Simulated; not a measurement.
Input for the program (plane-wave DFT, PAW):

```yaml
crystal:
  lattice:
    - [-1.8508329247, 1.8508329247, 4.615456895]
    - [1.8508329247, -1.8508329247, 4.615456895]
    - [1.8508329247, 1.8508329247, -4.615456895]
  atoms:
    - { symbol: Li, position: [0.0, 0.0, 0.0] }
    - { symbol: Cu, position: [0.75, 0.25, 0.5] }
    - { symbol: Cu, position: [0.25, 0.75, 0.5] }
    - { symbol: P, position: [0.3875554724, 0.3875554724, 0.0] }
    - { symbol: P, position: [0.6124445276, 0.6124445276, 0.0] }
basis:
  ecutwfc: 420
kpoints:
  mp_grid: { grid: [14, 14, 14] }
hamiltonian:
  xc: pbesol
scf:
  occupations: { method: gaussian, width: 0.1 }
output:
  forces: true
  stress: true
  eigenvalues: true
relax:
  adjacent_minimum: "off"
  f_tol: 0.01
  max_steps: 30
  cell: { stress_tol: 0.1, fix: [volume] }
```

Command:
```bash
dft run input.yaml --threads 1 --pin off --max-ram 2560MiB --backend cpu --events-out ev --progress --plain --runs-dir out
```

Computed with DFT PBEsol, scalar-relativistic, plane waves, PAW.

Part of what the program printed, abridged:

```
Pseudopotentials: kind: paw
Pseudopotential: Li, paw, valence charge 3, recommended cutoff 420 eV (normal)
Pseudopotential: Cu, paw, valence charge 19, recommended cutoff 420 eV (normal)
Pseudopotential: P, paw, valence charge 5, recommended cutoff 420 eV (normal)
Functional definition: PBEsol
Crystal: 5 atoms, lattice volume = 63.243 Å³
Basis set: ecut = 420 eV, 1243 PW (Γ), FFT grids on a1+a3, a2+a3, a3, exchange–correlation on 50×50×72 points (8 copies of the dense FFT grid, shifted against one another)
Bands: 31, of which v1, the nominal top of the filled ones, is band 26 counted from 1 (25 counted from 0)
Symmetry: 16 space group operations
Space group: I4/mmm (ITA 139), of the structure as read, at distance tolerance 4.0e-5 Å
k-points: 244 of 2744
Initial density: superposition of atomic densities (neutral atoms: chi_scale 0, normalization atom), corrected by the library's trained network
Initial wavefunctions: pseudopotential atomic-orbital guess
Functional: x = pbesol(κ = 0.804, μ = 0.12345679), c = pbesol(β = 0.046)
SCF iter   1: F=—  HF=-14862.225122 eV  |F-HF|=—  |Δ(HF+E_count)|=         —  Δρ=1.03e-2  dr2=3.79e-2  ethr=1.77e-3  ⟨swp⟩=6.2  Hψ=33907  notcnv=0
SCF iter   2: F=—  HF=-14862.215346 eV  |F-HF|=—  |Δ(HF+E_count)|=   9.78e-3  Δρ=2.29e-3  dr2=6.21e-3  ethr=7.44e-5  ⟨swp⟩=2.0  Hψ=13623  notcnv=0  defer=159
SCF iter   3: F=—  HF=-14862.214133 eV  |F-HF|=—  |Δ(HF+E_count)|=   1.21e-3  Δρ=1.80e-3  dr2=2.60e-3  ethr=1.22e-5  ⟨swp⟩=2.4  Hψ=10903  notcnv=0  defer=159
SCF iter   4: F=—  HF=-14862.213413 eV  |F-HF|=—  |Δ(HF+E_count)|=   7.20e-4  Δρ=3.75e-4  dr2=9.92e-5  ethr=5.09e-6  ⟨swp⟩=2.0  Hψ=11023  notcnv=0  defer=159
SCF iter   5: F=—  HF=-14862.213389 eV  |F-HF|=—  |Δ(HF+E_count)|=   2.33e-5  Δρ=8.63e-5  dr2=6.41e-6  ethr=1.95e-7  ⟨swp⟩=2.0  Hψ=10837  notcnv=0  defer=159
SCF iter   6: F=—  HF=-14862.213389 eV  |F-HF|=—  |Δ(HF+E_count)|=   2.04e-8  Δρ=3.28e-5  dr2=9.11e-7  ethr=1.26e-8  ⟨swp⟩=2.0  Hψ=11186  notcnv=0  defer=158
SCF iter   7: F=—  HF=-14862.213389 eV  |F-HF|=—  |Δ(HF+E_count)|=   1.18e-8  Δρ=1.91e-5  dr2=3.51e-7  ethr=1.79e-9  ⟨swp⟩=2.8  Hψ=13957  notcnv=0  defer=158
SCF iter   8: F=-14862.213389 eV  HF=-14862.213389 eV  |F-HF|=1.13e-8  |Δ(HF+E_count)|=   6.60e-8  Δρ=3.62e-6  dr2=1.78e-8  ethr=1.96e-10  ⟨swp⟩=8.1  Hψ=36719  notcnv=0
SCF 1 converged in 8 iterations: F = -14862.213389 eV  dr2 = 1.78e-8
relax step   1: F+E_penalty+E_count = -14862.21338927 eV  Δ(F+E_penalty+E_count) = +0.000e0 eV  max|allowed force component| = 8.065e-2 eV/Å  Δτ_max = 0.0000 Å  P = +12.070 GPa  Ω = 63.243 Å³  fix = [volume]  reactions: volume +12.070 GPa (8 SCF iters, dr2 threshold 1.00e-7 eV, accepted)
Initial density: handed on by an earlier stage of this run
Initial wavefunctions: those handed on with the density
SCF iter   1: F=—  HF=-14862.214741 eV  |F-HF|=—  |Δ(HF+E_count)|=         —  Δρ=4.53e-4  dr2=7.27e-5  ethr=1.70e-7  ⟨swp⟩=3.3  Hψ=38165  notcnv=0
SCF iter   2: F=—  HF=-14862.214722 eV  |F-HF|=—  |Δ(HF+E_count)|=   1.87e-5  Δρ=1.65e-4  dr2=1.06e-5  ethr=1.42e-7  ⟨swp⟩=2.0  Hψ=9788  notcnv=0
SCF iter   3: F=—  HF=-14862.214720 eV  |F-HF|=—  |Δ(HF+E_count)|=   1.98e-6  Δρ=1.10e-4  dr2=5.09e-6  ethr=2.08e-8  ⟨swp⟩=2.0  Hψ=10683  notcnv=0
SCF iter   4: F=—  HF=-14862.214719 eV  |F-HF|=—  |Δ(HF+E_count)|=   8.83e-7  Δρ=2.24e-5  dr2=5.43e-7  ethr=9.98e-9  ⟨swp⟩=2.1  Hψ=10807  notcnv=0
SCF iter   5: F=-14862.214719 eV  HF=-14862.214719 eV  |F-HF|=5.99e-8  |Δ(HF+E_count)|=   1.03e-7  Δρ=5.99e-6  dr2=6.57e-8  ethr=1.06e-9  ⟨swp⟩=2.2  Hψ=10517  notcnv=0
SCF iter   6: F=-14862.214719 eV  HF=-14862.214719 eV  |F-HF|=7.96e-9  |Δ(HF+E_count)|=   3.43e-9  Δρ=2.77e-6  dr2=1.17e-8  ethr=1.29e-10  ⟨swp⟩=4.1  Hψ=29495  notcnv=0
SCF 2 converged in 6 iterations: F = -14862.214719 eV  dr2 = 1.17e-8
relax step   2: F+E_penalty+E_count = -14862.21471913 eV  Δ(F+E_penalty+E_count) = -1.330e-3 eV  max|allowed force component| = 6.239e-2 eV/Å  Δτ_max = 0.0032 Å  P = +11.913 GPa  Ω = 63.243 Å³  energy of the carried Pulay correction = +1.856e-17 eV  fix = [volume]  reactions: volume +11.913 GPa (6 SCF iters, dr2 threshold 5.00e-7 eV, accepted)
SCF iter   1: F=—  HF=-14862.215039 eV  |F-HF|=—  |Δ(HF+E_count)|=         —  Δρ=3.60e-4  dr2=4.54e-5  ethr=1.06e-7  ⟨swp⟩=3.0  Hψ=36726  notcnv=0
SCF iter   2: F=—  HF=-14862.215023 eV  |F-HF|=—  |Δ(HF+E_count)|=   1.58e-5  Δρ=1.08e-4  dr2=5.64e-6  ethr=8.90e-8  ⟨swp⟩=2.0  Hψ=10131  notcnv=0
SCF iter   3: F=—  HF=-14862.215022 eV  |F-HF|=—  |Δ(HF+E_count)|=   1.28e-6  Δρ=7.92e-5  dr2=2.82e-6  ethr=1.11e-8  ⟨swp⟩=2.2  Hψ=11114  notcnv=0
SCF iter   4: F=—  HF=-14862.215021 eV  |F-HF|=—  |Δ(HF+E_count)|=   5.00e-7  Δρ=1.90e-5  dr2=3.52e-7  ethr=5.54e-9  ⟨swp⟩=2.1  Hψ=10324  notcnv=0
SCF iter   5: F=-14862.215021 eV  HF=-14862.215021 eV  |F-HF|=2.41e-8  |Δ(HF+E_count)|=   5.74e-8  Δρ=3.67e-6  dr2=2.94e-8  ethr=6.90e-10  ⟨swp⟩=2.0  Hψ=9522  notcnv=0
SCF iter   6: F=-14862.215021 eV  HF=-14862.215021 eV  |F-HF|=4.27e-9  |Δ(HF+E_count)|=  1.04e-10  Δρ=1.98e-6  dr2=5.66e-9  ethr=5.76e-11  ⟨swp⟩=4.1  Hψ=30386  notcnv=0
SCF 3 converged in 6 iterations: F = -14862.215021 eV  dr2 = 5.66e-9
relax step   3: F+E_penalty+E_count = -14862.21502111 eV  Δ(F+E_penalty+E_count) = -3.020e-4 eV  max|allowed force component| = 5.318e-3 eV/Å  Δτ_max = 0.0030 Å  P = +11.806 GPa  Ω = 63.243 Å³  energy of the carried Pulay correction = +9.281e-18 eV  fix = [volume]  reactions: volume +11.806 GPa (6 SCF iters, dr2 threshold 2.43e-7 eV, accepted)
Initial wavefunctions: pseudopotential atomic-orbital guess (no wavefunctions were taken with the density)
SCF iter   1: F=—  HF=-14862.215032 eV  |F-HF|=—  |Δ(HF+E_count)|=         —  Δρ=1.20e-5  dr2=1.46e-8  ethr=4.16e-7  ⟨swp⟩=3.1  Hψ=52484  notcnv=0
SCF iter   2: F=—  HF=-14862.215020 eV  |F-HF|=—  |Δ(HF+E_count)|=   1.16e-5  Δρ=6.34e-6  dr2=4.90e-9  ethr=2.86e-11  ⟨swp⟩=3.2  Hψ=18152  notcnv=0
SCF iter   3: F=—  HF=-14862.215020 eV  |F-HF|=—  |Δ(HF+E_count)|=   2.11e-8  Δρ=8.00e-7  dr2=1.01e-9  ethr=9.61e-12  ⟨swp⟩=1.1  Hψ=7634  notcnv=0
SCF iter   4: F=—  HF=-14862.215020 eV  |F-HF|=—  |Δ(HF+E_count)|=  2.91e-10  Δρ=6.69e-7  dr2=3.88e-10  ethr=1.98e-12  ⟨swp⟩=1.1  Hψ=7597  notcnv=0
SCF iter   5: F=-14862.215020 eV  HF=-14862.215020 eV  |F-HF|=1.38e-10  |Δ(HF+E_count)|=  3.64e-11  Δρ=4.58e-7  dr2=8.48e-11  ethr=1.00e-12  ⟨swp⟩=2.0  Hψ=11854  notcnv=0
SCF iter   6: F=-14862.215020 eV  HF=-14862.215020 eV  |F-HF|=5.46e-12  |Δ(HF+E_count)|=  2.91e-11  Δρ=7.78e-8  dr2=1.45e-12  ethr=1.00e-12  ⟨swp⟩=5.0  Hψ=31269  notcnv=0
SCF 4 converged in 6 iterations: F = -14862.215020 eV  dr2 = 1.45e-12
SCF converged after 6 iterations
Free energy (F): -14862.215020 eV
Harris-Foulkes:  -14862.215020 eV  (|F-HF|=5.46e-12)
Internal energy: -14862.210888 eV  (E = F + TS)
E sigma→0 (E₀):  -14862.212954 eV
Entropy (-TS):   -0.004132 eV (-0.826 meV/atom)
Fermi energy:    12.375371 eV
--- Per-component energies (eV) ---
  E_band       = -941.742220
  E_kinetic    = 773.885454
  E_local      = -11651.851804  (includes V_loc(G=0)·N_el)
  E_nonlocal   = 815.324137
  E_hartree    = 5207.435269
  E_xc         = -317.488524
  E_vxc        = -374.911613  (∫ρ·V_xc dr)
  E_paw        = -4376.992139  (= ΣΔE_a)
  E_vpaw       = -919.059342  (= ΣTr[D̂ρ^β])
  E_aug_tail   = 0.000476  (compensation charges beyond the density's cutoff)
  E_ewald      = -5313.028353
  E_core_change = 0.504597  (= ΣΔE_core)
  E_smearing   = -0.004132  (= −TS)
--- Forces (eV/Å), atoms counted from 1 ---
  atom   1  Li     0.00000000     0.00000000     0.00000000
  atom   2  Cu     0.00000000     0.00000000     0.00000000
  atom   3  Cu     0.00000000     0.00000000     0.00000000
  atom   4  P      0.00000000     0.00000000     0.00534882
  atom   5  P      0.00000000     0.00000000    -0.00534882
--- Stress (GPa, compression-positive) ---
       11.813102       0.000000       0.000000
        0.000000      11.813102       0.000000
        0.000000       0.000000      11.794988
  P = ⅓ Tr σ = 11.8071 GPa (118.071 kbar)
--- Band table (eV; the first three rows and the last of 244) ---
  k-point 0: bands = ["-101.1875", "-101.1806", "-58.7361", "-58.7361", "-58.7060", "-58.6980", "-58.6940", "-58.6940", "-33.8732", "-2.3383", "2.1586", "3.9994", "6.5237", "6.5237", "7.1746", "7.2541", "8.1100", "8.1100", "8.4355", "8.5770", "8.9121", "9.4902", "10.4700", "10.4700", "11.4435", "11.4435", "15.0018", "15.0879", "15.2124", "16.1101", "20.0353"]
  k-point 1: bands = ["-101.1873", "-101.1808", "-58.7363", "-58.7338", "-58.7058", "-58.6982", "-58.6964", "-58.6939", "-33.8731", "-2.2736", "2.1657", "4.0552", "6.4488", "6.5361", "7.2158", "7.2858", "8.0430", "8.1419", "8.4141", "8.5617", "8.8720", "9.2715", "10.2642", "10.4572", "11.1334", "11.3866", "15.4232", "15.4587", "15.4759", "16.5563", "19.0713"]
  k-point 2: bands = ["-101.1869", "-101.1813", "-58.7369", "-58.7275", "-58.7053", "-58.7028", "-58.6987", "-58.6933", "-33.8729", "-2.0857", "2.1836", "4.2139", "6.2639", "6.5663", "7.3196", "7.3622", "7.7638", "8.2615", "8.3490", "8.5202", "8.7652", "8.8761", "9.8002", "10.4233", "10.5032", "11.2300", "16.1692", "16.2106", "16.5173", "17.5552", "17.7001"]
  k-point 243: bands = ["-101.1875", "-101.1806", "-58.7361", "-58.7361", "-58.7061", "-58.6979", "-58.6940", "-58.6940", "-33.8731", "-1.3557", "-0.3730", "5.3863", "6.9831", "6.9831", "7.1824", "7.4413", "7.5484", "7.5484", "8.4247", "8.9156", "9.3310", "9.3310", "9.4902", "10.3866", "14.2490", "14.2661", "14.4592", "14.6778", "14.6778", "16.4063", "16.4063"]
--- Relaxed structure (3 steps of the walk, 3 accepted, 1 SCFs on fresh bases) ---
  F+E_penalty+E_count = -14862.21502010 eV   max|allowed force component| = 5.349e-3 eV/Å   (the final SCF, on the basis selected at the relaxed cell)
  cell:  # Å, volume = 63.2425 Å³
    - [-1.84543362, 1.84543362, 4.64250383]
    - [1.84543362, -1.84543362, 4.64250383]
    - [1.84543362, 1.84543362, -4.64250383]
  atoms:
    - { symbol: Li, position: [0.0, 0.0, 0.0] }
    - { symbol: Cu, position: [0.75000000, 0.24999999, 0.50000000] }
    - { symbol: Cu, position: [0.24999999, 0.75000000, 0.50000000] }
    - { symbol: P, position: [0.38823113, 0.38823113, 0.0] }
    - { symbol: P, position: [0.61176886, 0.61176886, 0.0] }
```

The relaxation met its thresholds.

Time: 100 s on 1 thread of Arm Neoverse V1, with other jobs on the host, peak memory 0.61 GiB.